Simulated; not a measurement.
## TePd: equation of state with LDA

TePd:

```
Te Pd
1.0
     4.15210    0.00000    0.00000
    -2.07605    3.59582    0.00000
     0.00000    0.00000    5.67190
Te Pd
2 2
Direct
  0.66667 0.33333 0.75000
  0.33333 0.66667 0.25000
  0.00000 0.00000 0.50000
  0.00000 0.00000 0.00000
```

```
Program             : unnamed code
Task                : equation of state
Functional          : LDA
Potentials or basis : all-electron LAPW, scalar-relativistic
Basis error allowed : 0.002 eV/atom
k mesh              : 7 × 7 × 5
Occupations         : fermi-dirac, width 0.05 eV
Spin                : no spin polarisation
```

| Property | Result |
| --- | --- |
| Equilibrium volume | 20.56 Å³/atom |
| Bulk modulus at fixed shape and positions | 126 GPa |
| Pressure derivative of the bulk modulus | 5.1 |

Energy against volume, from the lowest point:
| volume (Å³/atom) | energy (meV/atom) |
| --- | --- |
| 19.900 | 8.22 |
| 20.324 | 0.44 |
| 20.747 | 0.00 |
| 21.171 | 6.05 |
| 21.594 | 17.81 |
| 22.018 | 34.60 |
| 22.441 | 55.82 |

All runs of the series together: 95 s on 2 threads of Arm Neoverse V1, on a shared host.

Caveat: the cell was scaled at fixed shape and fractional positions, which overstates the stiffness of a crystal with free parameters, most of all of layers and chains. The run has no spin-orbit coupling, so splittings on Te are missing.
